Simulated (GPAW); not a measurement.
The system is HgPd (Potarite).

```
Hg Pd
1.0
     3.02600    0.00000    0.00000
     0.00000    3.02600    0.00000
     0.00000    0.00000    3.70200
Hg Pd
1 1
Direct
  0.00000 0.00000 0.00000
  0.50000 0.50000 0.50000
```

```yaml
Program: GPAW 26.7.0
Task: single point
Functional: PBE
Potentials_or_basis: GPAW PAW data sets (gpaw-data 1.2.1)
Cutoff: 600 eV
Basis: pw
k_mesh: 9 × 9 × 7
Occupations: fermi-dirac, width 0.05 eV
Spin: no spin polarisation
```

On this cell: pressure 9.1 GPa; largest force under 0.003 eV/Å; band gap on the k mesh none (metal or under the smearing width).

The same run follows on a disturbed copy (atoms moved at random, drawn with an rms of 0.05 Å):

```
Hg Pd
1.0
     3.02600    0.00000    0.00000
     0.00000    3.02600    0.00000
     0.00000    0.00000    3.70200
Hg Pd
1 1
Direct
  0.00940 0.99761 0.00729
  0.51049 0.50795 0.49088
```

Task: What does the disturbed cell give?

Result: The energy (extrapolated to zero smearing) moves by +8.6 meV/atom; pressure 9.4 GPa; largest force 0.514 eV/Å; band gap on the k mesh none (metal or under the smearing width).

Forces on the atoms (eV/Å):
```
Hg   0.016  0.150 -0.491
Pd  -0.016 -0.150  0.491
```

Stress tensor (GPa, compression positive):
```
 9.21  0.01 -0.03
 0.01  9.16 -0.24
-0.03 -0.24  9.94
```

Of two timed runs behind this (PBE single point; inputs of 2 atoms), the shorter needed 42 s of wall time and the longer 3.5 min, on one thread of Intel Xeon Platinum 8259CL (Skylake/Cascade Lake). The hosts were shared with other jobs.
